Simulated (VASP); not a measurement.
Write the native input for VASP 6.6.1 that does the following.

```
Task                               : band structure
Functional                         : PBE0
Potentials or basis                : VASP PAW PBE potentials, release 64 (As, Al)
Cutoff                             : 520 eV
k mesh                             : 6 × 6 × 6
Occupations                        : gaussian, width 0.02 eV
Spin                               : no spin polarisation
Ladder                             : free
Grid for exact exchange (PRECFOCK) : Fast
Exchange at q = 0                  : truncated
Further INCAR settings             : ALGO = Normal; EDIFF = 1e-07
```

AlAs:

```xyz
2
Lattice="0.0000 2.8304 2.8304 2.8304 0.0000 2.8304 2.8304 2.8304 0.0000" Properties=species:S:1:pos:R:3 pbc="T T T"
As    4.2456    4.2456    4.2456
Al    0.0000    0.0000    0.0000
```

These files were run (other wordings do the same):

POSCAR

```
AlAs
1.0
    0.0000000000      2.8304000000      2.8304000000
    2.8304000000      0.0000000000      2.8304000000
    2.8304000000      2.8304000000      0.0000000000
As Al
1 1
Direct
    0.7500000000      0.7500000000      0.7500000000
    0.0000000000      0.0000000000      0.0000000000
```

INCAR.step1

```
  PREC = Accurate
  ENCUT = 520
  EDIFF = 1E-5
  ISMEAR = 0
  SIGMA = 0.02
  LREAL = F
  LASPH = T
  NELM = 80
  ALGO = Normal
  ISIF = 2
  LWAVE = T
  LCHARG = F
  GGA = PE
  KPAR = 4
```

INCAR.step2

```
  PREC = Accurate
  ENCUT = 520
  EDIFF = 1E-7
  ISMEAR = 0
  SIGMA = 0.02
  LREAL = F
  LASPH = T
  NELM = 80
  ALGO = Normal
  ISIF = 2
  LWAVE = F
  LCHARG = F
  GGA = PE
  LHFCALC = T
  AEXX = 0.25
  PRECFOCK = Fast
  ISTART = 1
  HFRCUT = -1
  KPAR = 4
```

KPOINTS

```
Automatic mesh
0
Gamma
  6 6 6
```

KPOINTS_OPT

```
path GXWKGLUWLK,UX
12
line-mode
reciprocal
 0.0000000000  0.0000000000  0.0000000000  G
 0.5000000000  0.0000000000  0.5000000000  X

 0.5000000000  0.0000000000  0.5000000000  X
 0.5000000000  0.2500000000  0.7500000000  W

 0.5000000000  0.2500000000  0.7500000000  W
 0.3750000000  0.3750000000  0.7500000000  K

 0.3750000000  0.3750000000  0.7500000000  K
 0.0000000000  0.0000000000  0.0000000000  G

 0.0000000000  0.0000000000  0.0000000000  G
 0.5000000000  0.5000000000  0.5000000000  L

 0.5000000000  0.5000000000  0.5000000000  L
 0.6250000000  0.2500000000  0.6250000000  U

 0.6250000000  0.2500000000  0.6250000000  U
 0.5000000000  0.2500000000  0.7500000000  W

 0.5000000000  0.2500000000  0.7500000000  W
 0.5000000000  0.5000000000  0.5000000000  L

 0.5000000000  0.5000000000  0.5000000000  L
 0.3750000000  0.3750000000  0.7500000000  K

 0.6250000000  0.2500000000  0.6250000000  U
 0.5000000000  0.0000000000  0.5000000000  X
```

Potentials or basis: VASP PAW PBE potentials, release 64 (As, Al).

The run is started by

```console
$ cat potpaw_PBE.64/As/POTCAR potpaw_PBE.64/Al/POTCAR > POTCAR
$ cp INCAR.step1 INCAR
$ mpirun -np 4 vasp_std > vasp.out
$ cp INCAR.step2 INCAR
$ mpirun -np 4 vasp_std > vasp.out
```

Results of the run:

The pressure is 0.6 GPa. The band gap on the k mesh is 2.75 eV, indirect (least direct gap 3.58 eV). The band gap along the path is 2.75 eV, indirect (least direct gap 3.58 eV).

Caveat: the PAW data sets were made with another functional, which shifts forces and pressure a little.

Run time: 9.6 min on 4 MPI ranks on Intel(R) Xeon(R) Platinum 8488C (Sapphire Rapids), with other jobs on the host, peak memory 0.25 GiB a rank.
